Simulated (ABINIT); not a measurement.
# ZrS3 (P2_1/m) in ABINIT: relaxation of cell and atoms with LDA

Aim: the relaxation of cell and atoms of ZrS3 with LDA.

All numbers are computed with ABINIT 10.8.3 (patched build); they aren't measurements. Logs are shortened: lines on timing, memory, paths and dates and some standing lists are left out, and cuts for length are marked. The log counts tension as positive stress, the text compression.

### Step 1. The crystal as given

It takes space group P2_1/m (No. 11, monoclinic). Conventional cell: a = 5.178 Å, b = 3.652 Å, c = 9.198 Å, α = 90.00°, β = 97.42°, γ = 90.00°. Zr (site symmetry m) is surrounded by 8 S at 2.61 to 2.74 Å. S (site symmetry m) has 1 S at 2.06 Å as nearest neighbours. Around S (site symmetry m) lie 4 Zr at 2.61 to 2.74 Å. S (site symmetry m) is surrounded by 1 S at 2.06 Å.

The cell comes from a database or a generator and needn't be the stable form of this composition.

### Step 2. Relaxation of cell and atoms, LDA

run.abi

```
# Pseudopotentials
pp_dirpath "./"
pseudos "Zr.LDA_PW-JTH.xml, S.LDA_PW-JTH.xml"

# Structure
acell 5.1784842734 3.65162466 9.1978883068 Angstrom
rprim
     1.0000000000     0.0000000000     0.0000000000
     0.0000000000     1.0000000000     0.0000000000
    -0.1291837451     0.0000000000     0.9916206734
ntypat 2
znucl 40 16
natom 8
typat 1 1 2 2 2 2 2 2
xred
     0.7152415500     0.2500000000     0.3482132700
     0.2847584500     0.7500000000     0.6517867300
     0.4766156600     0.7500000000     0.1761873800
     0.5233843400     0.2500000000     0.8238126200
     0.7621364200     0.7500000000     0.5527937500
     0.2378635800     0.2500000000     0.4472062500
     0.1257356200     0.2500000000     0.8240944100
     0.8742643800     0.7500000000     0.1759055900
chkprim 0
chksymtnons 0
tolsym 1.0e-6

# Plane-wave basis
ecut 20.0
pawecutdg 40.0
pawovlp -1

# k points
kptopt 1
ngkpt 4 5 2
nshiftk 1
shiftk 0.0 0.0 0.0

# Exchange and correlation
ixc 7

# Bands and occupations
nband 36
occopt 3
tsmear 0.00183747

# SCF cycle
nstep 100
tolvrs 1.0e-9

# Output
iomode 3
prtwf 0
prtden 0
prteig 0
prtebands 0

# Relaxation
ionmov 2
ntime 60
tolmxf 0.0002
optcell 2
dilatmx 1.08
ecutsm 0.5
```

Potentials or basis: JTH PAW LDA v2.0.

The run is started by

```
$ mpirun --bind-to none -np 4 abinit run.abi > log 2>&1
```

run.abo:

```text
.Version 10.8.3 of ABINIT
 Symmetries : space group P2_1/m (# 11); Bravais mP (primitive monocl.)
================================================================================
 Values of the parameters that define the memory need of the present run
     intxc =       0    ionmov =       2      iscf =      17    lmnmax =      18
     lnmax =       6     mgfft =      80  mpssoang =       3    mqgrid =    5300
     natom =       8  nloc_mem =       2    nspden =       1   nspinor =       1
    nsppol =       1      nsym =       4    n1xccc =       1    ntypat =       2
    occopt =       3   xclevel =       1
       mpw =        6276          nfft =      115200          nkpt =          18
Pmy_natom=         2
 PAW method is used; the additional fine FFT grid is defined by:
   mgfftf=       108    nfftf =    311040
================================================================================
================================================================================

--------------------------------------------------------------------------------
------------- Echo of variables that govern the present computation ------------
--------------------------------------------------------------------------------
 -outvars: echo values of preprocessed input variables --------
            acell      9.7859170240E+00  6.9005705220E+00  1.7381489837E+01 Bohr
              amu      9.12240000E+01  3.20660000E+01
          chkprim           0
      chksymtnons           0
          dilatmx      1.08000000E+00
             ecut      2.00000000E+01 Hartree
           ecutsm      5.00000000E-01 Hartree
           ionmov           2
              ixc           7
         kptrlatt        4    0    0      0    5    0      0    0    2
          kptrlen      3.45028526E+01
            natom           8
            nband          36
            ngfft          45      32      80
          ngfftdg          64      45     108
             nkpt          18
            nstep         100
             nsym           4
            ntime          60
           ntypat           2
           occopt           3
          optcell           2
        pawecutdg      4.00000000E+01 Hartree
          pawovlp     -1.0000000000E+00
           prtden           0
        prtebands           0
           prteig           0
            prtwf           0
            rprim      1.0000000000E+00  0.0000000000E+00  0.0000000000E+00
                       0.0000000000E+00  1.0000000000E+00  0.0000000000E+00
                      -1.2918374510E-01  0.0000000000E+00  9.9162067340E-01
          spgroup          11
           tolmxf      2.00000000E-04
           tolsym      1.00000000E-06
           tolvrs      1.00000000E-09
           tsmear      1.83747000E-03 Hartree
            typat      1  1  2  2  2  2  2  2
           useylm           1
           xangst      3.2901139620E+00  9.1290616500E-01  3.1759892329E+00
                       7.0015265289E-01  2.7387184950E+00  5.9448269637E+00
                       2.2587977436E+00  2.7387184950E+00  1.6069727091E+00
                       1.7314688713E+00  9.1290616500E-01  7.5138434875E+00
                       3.2898721699E+00  2.7387184950E+00  5.0419301884E+00
                       7.0039444501E-01  9.1290616500E-01  4.0788860082E+00
                      -3.2808359944E-01  9.1290616500E-01  7.5164136423E+00
                       4.3183502144E+00  2.7387184950E+00  1.6044025544E+00
            xcart      6.2174143113E+00  1.7251426305E+00  6.0017498290E+00
                       1.3230967603E+00  5.1754278915E+00  1.1234094827E+01
                       4.2685091093E+00  5.1754278915E+00  3.0367383121E+00
                       3.2720019622E+00  1.7251426305E+00  1.4199106344E+01
                       6.2169573904E+00  5.1754278915E+00  9.5278672020E+00
                       1.3235536812E+00  1.7251426305E+00  7.7079774544E+00
                      -6.1998814935E-01  1.7251426305E+00  1.4203963233E+01
                       8.1604992209E+00  5.1754278915E+00  3.0318814234E+00
             xred      7.1524155000E-01  2.5000000000E-01  3.4821327000E-01
                       2.8475845000E-01  7.5000000000E-01  6.5178673000E-01
                       4.7661566000E-01  7.5000000000E-01  1.7618738000E-01
                       5.2338434000E-01  2.5000000000E-01  8.2381262000E-01
                       7.6213642000E-01  7.5000000000E-01  5.5279375000E-01
                       2.3786358000E-01  2.5000000000E-01  4.4720625000E-01
                       1.2573562000E-01  2.5000000000E-01  8.2409441000E-01
                       8.7426438000E-01  7.5000000000E-01  1.7590559000E-01
            znucl       40.00000   16.00000

================================================================================

 chkinp: Checking input parameters for consistency.

================================================================================
== DATASET  1 ==================================================================

--- !DatasetInfo
iteration_state: {dtset: 1, }
dimensions: {natom: 8, nkpt: 18, mband: 36, nsppol: 1, nspinor: 1, nspden: 1, mpw: 6276, }
cutoff_energies: {ecut:  20.0, pawecutdg:  40.0, }
electrons: {nelect:   6.00000000E+01, charge:   0.00000000E+00, occopt:   3.00000000E+00, tsmear:   1.83747000E-03, }
[... 4732 lines left out ...]
    4       0.000361286851      0.000000000000      0.000569531441
    5       0.000167550179      0.000000000000     -0.000077088479
    6      -0.000167550179     -0.000000000000      0.000077088479
    7       0.000961866536      0.000000000000     -0.001045706595
    8      -0.000961866536      0.000000000000      0.001045706595

 cartesian coordinates (angstrom) at end:
    1      3.20993766567165     0.89560561728622     3.00693635548830
    2      0.68977110534478     2.68681685185866     5.73770254328805
    3      2.16014189779379     2.68681685185866     1.48257014749856
    4      1.73956687322264     0.89560561728622     7.26206875127778
    5      3.20684514158201     2.68681685185866     4.86487732126206
    6      0.69286362943442     0.89560561728622     3.87976157751429
    7     -0.33391147629162     0.89560561728622     7.29212980332814
    8      4.23362024730805     2.68681685185866     1.45250909544821

 cartesian forces (hartree/bohr) at end:
    1     -0.00007646345007     0.00000000000000     0.00003053310004
    2      0.00007646345007    -0.00000000000000    -0.00003053310004
    3      0.00003792210536    -0.00000000000000     0.00003941645440
    4     -0.00003792210536    -0.00000000000000    -0.00003941645440
    5     -0.00001765093580    -0.00000000000000     0.00000239726754
    6      0.00001765093580     0.00000000000000    -0.00000239726754
    7     -0.00010144339917    -0.00000000000000     0.00005031265068
    8      0.00010144339917    -0.00000000000000    -0.00005031265068
 frms,max,avg= 4.3694108E-05 1.0144340E-04   0.000E+00  0.000E+00  0.000E+00 h/b

 cartesian forces (eV/Angstrom) at end:
    1     -0.00393190869172     0.00000000000000     0.00157007513166
    2      0.00393190869172    -0.00000000000000    -0.00157007513166
    3      0.00195003306204    -0.00000000000000     0.00202687557928
    4     -0.00195003306204    -0.00000000000000    -0.00202687557928
    5     -0.00090764761242    -0.00000000000000     0.00012327245319
    6      0.00090764761242     0.00000000000000    -0.00012327245319
    7     -0.00521642932080    -0.00000000000000     0.00258718052008
    8      0.00521642932080    -0.00000000000000    -0.00258718052008
 frms,max,avg= 2.2468414E-03 5.2164293E-03   0.000E+00  0.000E+00  0.000E+00 e/A
 length scales=  9.496475204174  6.769797333982 16.632059200243 bohr
              =  5.025318258545  3.582422469145  8.801306693187 angstroms
 Fermi (or HOMO) energy (hartree) =   0.26984   Average Vxc (hartree)=  -0.39206
 Eigenvalues (hartree) for nkpt=  18  k points:
 kpt#   1, nband= 36, wtk=  0.02500, kpt=  0.0000  0.0000  0.0000 (reduced coord)
  -1.52516   -1.52500   -0.72702   -0.72489   -0.72040   -0.71988   -0.71803   -0.71665
  -0.30464   -0.28973   -0.20883   -0.16550   -0.11633   -0.11454    0.02711    0.04141
   0.08182    0.08254    0.08639    0.11898    0.12845    0.15837    0.17624    0.21563
   0.23106    0.23226    0.23415    0.23687    0.24792    0.25070    0.28812    0.30598
   0.37891    0.38056    0.39732    0.40592
      occupation numbers for kpt#   1
   2.00000    2.00000    2.00000    2.00000    2.00000    2.00000    2.00000    2.00000
   2.00000    2.00000    2.00000    2.00000    2.00000    2.00000    2.00000    2.00000
   2.00000    2.00000    2.00000    2.00000    2.00000    2.00000    2.00000    2.00000
   2.00000    2.00000    2.00000    2.00000    1.99999    1.99994    0.00010    0.00000
   0.00000    0.00000    0.00000    0.00000
 prteigrs : prtvol=0 or 1, do not print more k-points.

--- !EnergyTerms
iteration_state     : {dtset: 1, itime: 33, icycle: 1, }
comment             : Components of total free energy in Hartree
kinetic             :  5.08707785907591E+01
hartree             :  3.73171246433764E+01
xc                  : -3.55128950162033E+01
Ewald energy        : -1.18379845193934E+02
psp_core            :  2.70608032530302E+00
local_psp           : -1.29370131498144E+02
PAW spherical_terms :  3.44212780425030E+01
internal            : -1.57947610106340E+02
'-kT*entropy'       : -5.45932601627599E-07
total_energy        : -1.57947610652273E+02
total_energy_eV     : -4.29797344008882E+03
...

--- !EnergyTermsDC
iteration_state     : {dtset: 1, itime: 33, icycle: 1, }
comment             : '"Double-counting" decomposition of free energy'
band_energy         : -1.23546600810351E+01
Ewald energy        : -1.18379845193934E+02
psp_core            :  2.70608032530302E+00
xc_dc               : -3.47902422877935E+01
PAW spherical_terms :  4.87106070556508E+00
internal            : -1.57947606531895E+02
'-kT*entropy'       : -5.45932601627599E-07
total_energy_dc     : -1.57947607077828E+02
total_energy_dc_eV  : -4.29797334282321E+03
...

--- !EnergyTermsWithPAWCore
iteration_state     : {dtset: 1, itime: 33, icycle: 1, }
comment             : 'Components of total free energy, including PAW core contributions'
Total energy        : -9.57819418064760E+03
Total energy DC     : -9.57819417707315E+03
Total energy (eV)   : -2.60635941388609E+05
Total energy DC (eV): -2.60635941291344E+05
...

 rms coord change=  5.1267E-03   atom, delta coord (reduced):
     1        0.000385038667      0.000000000000     -0.005017269121
     2       -0.000385038667      0.000000000000      0.005017269121
     3       -0.008906864419      0.000000000000     -0.007179905824
     4        0.008906864419      0.000000000000      0.007179905824
     5        0.000530051617      0.000000000000      0.003164246903
     6       -0.000530051617      0.000000000000     -0.003164246903
     7       -0.005116597080      0.000000000000      0.011077800868
     8        0.005116597080      0.000000000000     -0.011077800868

 Cartesian components of stress tensor (hartree/bohr^3)
  sigma(1 1)= -2.14769499E-07  sigma(3 2)=  0.00000000E+00
  sigma(2 2)=  4.38521513E-08  sigma(3 1)=  5.92362572E-07
  sigma(3 3)= -3.12350013E-08  sigma(2 1)=  0.00000000E+00

-Cartesian components of stress tensor (GPa)         [Pressure=  1.9825E-03 GPa]
- sigma(1 1)= -6.31873682E-03  sigma(3 2)=  0.00000000E+00
- sigma(2 2)=  1.29017483E-03  sigma(3 1)=  1.74279086E-02
- sigma(3 3)= -9.18965464E-04  sigma(2 1)=  0.00000000E+00

== END DATASET(S) ==============================================================
================================================================================

 -outvars: echo values of variables after computation  --------
            acell      9.4964752042E+00  6.7697973340E+00  1.6632059200E+01 Bohr
           etotal     -1.5794760708E+02
            fcart     -7.6463450072E-05  1.2511939508E-22  3.0533100041E-05
                       7.6463450072E-05 -1.2511939508E-22 -3.0533100041E-05
                       3.7922105361E-05 -0.0000000000E+00  3.9416454401E-05
                      -3.7922105361E-05 -0.0000000000E+00 -3.9416454401E-05
                      -1.7650935802E-05 -5.0047758033E-22  2.3972675382E-06
                       1.7650935802E-05  5.0047758033E-22 -2.3972675382E-06
                      -1.0144339917E-04 -0.0000000000E+00  5.0312650683E-05
                       1.0144339917E-04 -0.0000000000E+00 -5.0312650683E-05
            rprim      9.9999517949E-01  0.0000000000E+00  3.1049965066E-03
                       0.0000000000E+00  1.0000000000E+00  0.0000000000E+00
                      -1.2788842636E-01  0.0000000000E+00  9.9178856134E-01
           strten     -2.1476949925E-07  4.3852151305E-08 -3.1235001263E-08
                       0.0000000000E+00  5.9236257207E-07  0.0000000000E+00
           xangst      3.2099376657E+00  8.9560561729E-01  3.0069363555E+00
                       6.8977110534E-01  2.6868168519E+00  5.7377025433E+00
                       2.1601418978E+00  2.6868168519E+00  1.4825701475E+00
                       1.7395668732E+00  8.9560561729E-01  7.2620687513E+00
                       3.2068451416E+00  2.6868168519E+00  4.8648773213E+00
                       6.9286362943E-01  8.9560561729E-01  3.8797615775E+00
                      -3.3391147629E-01  8.9560561729E-01  7.2921298033E+00
                       4.2336202473E+00  2.6868168519E+00  1.4525090954E+00
             xred      7.1562658867E-01  2.5000000000E-01  3.4319600088E-01
                       2.8437341133E-01  7.5000000000E-01  6.5680399912E-01
                       4.6770879558E-01  7.5000000000E-01  1.6900747418E-01
                       5.3229120442E-01  2.5000000000E-01  8.3099252582E-01
                       7.6266647162E-01  7.5000000000E-01  5.5595799690E-01
                       2.3733352838E-01  2.5000000000E-01  4.4404200310E-01
                       1.2061902292E-01  2.5000000000E-01  8.3517221087E-01
                       8.7938097708E-01  7.5000000000E-01  1.6482778913E-01
 Calculation completed.
```

Wall time 23 min (4 MPI ranks of Arm Neoverse V1, shared host); peak memory 0.72 GiB.

What came out:

```
Free energy                                           : -4297.9733 eV
Relaxed volume                                        : 19.65 Å³/atom
Relaxed cell                                          : a = 5.025 Å, b = 3.582 Å, c = 8.801 Å, α = 90.00°, β = 97.17°, γ = 90.00°
Space group after relaxing (to 0.05 Å)                : P2_1/m (No. 11)
Energy gained by relaxing                             : 23.7 meV/atom
Ionic steps                                           : 33
Pressure after relaxing                               : 0.0 GPa
Largest force after relaxing                          : 0.006 eV/Å
Band gap on the k mesh                                : 0.88 eV, indirect (least direct gap 1.02 eV)
Valence electrons inside the program's atomic spheres : Zr 9.01; S 3.58, 3.63
```

Forces in eV/Å, atoms in the order of the input:
```
Zr  -0.004  0.000  0.002
Zr   0.004  0.000 -0.002
S    0.002  0.000  0.002
S   -0.002  0.000 -0.002
S   -0.001  0.000  0.000
S    0.001  0.000  0.000
S   -0.005  0.000  0.003
S    0.005  0.000 -0.003
```

Step by step:
```
step  energy change (eV)  largest force (eV/Å)  pressure (GPa)  volume (Å³)
   1              0.0000                0.3069           -4.43       172.47
   2             -0.0595                0.3129           -3.23       170.15
   3             -0.1380                0.4586            0.27       163.53
   4             -0.1469                0.3388            0.20       163.14
   5             -0.1648                0.1335           -0.13       161.93
   6             -0.1677                0.1223           -0.15       161.60
   7             -0.1708                0.1004           -0.11       161.17
   8             -0.1717                0.0714           -0.07       161.09
   9             -0.1725                0.0816           -0.02       161.01
  10             -0.1739                0.1224            0.04       160.81
  11             -0.1770                0.1759            0.10       160.23
  12             -0.1809                0.1887            0.13       159.26
  13             -0.1838                0.1825            0.06       158.61
  14             -0.1855                0.1064           -0.04       158.37
  15             -0.1861                0.0734           -0.07       158.29
  16             -0.1868                0.0754           -0.07       158.16
  17             -0.1874                0.0649           -0.04       158.00
  18             -0.1880                0.0738            0.00       157.83
  19             -0.1884                0.0618            0.04       157.62
  20             -0.1889                0.0535            0.06       157.34
  21             -0.1892                0.0415            0.04       157.29
  22             -0.1894                0.0187            0.01       157.32
  23             -0.1894                0.0151            0.00       157.34
  24             -0.1894                0.0149           -0.01       157.35
  25             -0.1895                0.0179           -0.01       157.35
  26             -0.1895                0.0230           -0.02       157.34
  27             -0.1896                0.0219           -0.02       157.32
  28             -0.1897                0.0130           -0.01       157.28
  29             -0.1898                0.0079            0.00       157.24
  30             -0.1898                0.0121            0.01       157.22
  31             -0.1898                0.0159            0.01       157.21
  32             -0.1899                0.0127            0.01       157.20
  33             -0.1899                0.0058            0.00       157.21
```

Final structure:
```
Zr S
1.0
     5.02529    0.00000    0.01560
     0.00000    3.58242    0.00000
    -1.12559    0.00000    8.72904
Zr S
2 6
Direct
  0.71563 0.25000 0.34320
  0.28437 0.75000 0.65680
  0.46771 0.75000 0.16901
  0.53229 0.25000 0.83099
  0.76267 0.75000 0.55596
  0.23733 0.25000 0.44404
  0.12062 0.25000 0.83517
  0.87938 0.75000 0.16483
```

Caveat: an odd mesh through Γ misses points on the zone boundary, where band edges often lie.
